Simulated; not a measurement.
# TaRu under changes of volume

One of the cells (16.122 Å³/atom); the others are scaled copies at fixed shape and fractional positions:

```
Ta Ru
1.0
     1.65412   -2.34161    0.00000
     1.65412    2.34161    0.00000
     0.00000    0.00000    4.16242
Ta Ru
1 1
Direct
  0.50000 0.50000 0.50000
  0.00000 0.00000 0.00000
```

The cell comes from a database or a generator and needn't be the stable form of this composition.

```yaml
Program: an electronic-structure code
Functional: PBE
Potentials_or_basis: built-in PAW
Cutoff: "420 eV (not typed: the program's choice for these potentials)"
k_mesh: 10 × 10 × 7
Occupations: fermi-dirac, width 0.05 eV
Spin: no spin polarisation
```

```tsv
volume (Å³/atom)	energy over the lowest point (meV/atom)	pressure (GPa)
15.155	44.00	16.3
15.477	17.79	10.0
15.800	3.54	4.4
16.122	0.00	-0.6
16.445	?	?
16.767	20.82	-9.2
17.090	43.29	-12.9
```

**Question.** What does the run at 16.445 Å³/atom give?

**Answer.** Energy over the lowest point 6.09 meV/atom; pressure -5.2 GPa.

Worked out: A Birch-Murnaghan fit of order 3 (a polynomial in V^(-2/3)) to the other rows has its minimum at 16.07 Å³/atom with B0 = V·E''(V) = 242 GPa and B' = 4.5 at fixed shape and positions, which overstates the stiffness. It gives 6.12 meV/atom at 16.445 Å³/atom, against the run's 6.09, and -dE/dV = -5.3 GPa, against -5.2.

Energies are extrapolated to zero smearing.

Time and hardware: 7 timed runs behind this (PBE single point; inputs of 2 atoms) took 1.9 to 2.6 s of wall time each (median 2 s), on 2 threads of Arm Neoverse V1. Launch command: `dft run input.yaml --threads 2 --pin off --max-ram 5120MiB --backend cpu --events-out ev --progress --plain --runs-dir out`. The hosts were shared with other jobs. The program was a development build.
